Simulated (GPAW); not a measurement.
Crystal: CdI2.

```
CELL_PARAMETERS angstrom
4.24400 0.00000 0.00000
-2.12200 3.67541 0.00000
0.00000 0.00000 6.85900
ATOMIC_POSITIONS crystal
I 0.66667 0.33333 0.75080
I 0.33333 0.66667 0.24920
Cd 0.00000 0.00000 0.00000
```

Base run:

* Program: GPAW 26.7.0
* Functional: PBEsol
* Potentials or basis: PAW data sets generated in the run's folder for this functional
* Cutoff: 600 eV
* Basis: pw
* k mesh: 7 × 7 × 4
* Occupations: fermi-dirac, width 0.05 eV
* Spin: no spin polarisation

Its results: band gap on the k mesh 2.35 eV, indirect (least direct gap 2.52 eV); pressure -0.4 GPa; largest force 0.100 eV/Å.

Problem. The run is repeated on the same cell with these changes: spin from no spin polarisation to spin-orbit coupling, no magnetisation. What comes out?

Solution. Band gap on the k mesh 1.98 eV, indirect (least direct gap 2.16 eV); pressure -0.4 GPa; largest force 0.100 eV/Å.

Spin-orbit coupling splits the band edges, which narrows the gap.

Caveats: this functional lacks dispersion, which binds the layers, so the pressure and a relaxed spacing across them are unreliable; spin-orbit coupling is left out, which moves the levels of the heavy elements (some runs); spin-orbit coupling was added after a scalar SCF, so levels and gaps hold it while energy, forces, pressure and moments don't (some runs); this program's spin-orbit splittings come out too wide for heavy elements (some runs).

Cost: of two timed runs behind this (PBEsol band structure; inputs of 3 atoms), the shorter took 3.4 min of wall time and the longer 3.6 min, on one thread of Intel Xeon at 2.5 GHz (Skylake/Cascade Lake). The hosts were shared with other jobs, which can slow a run.
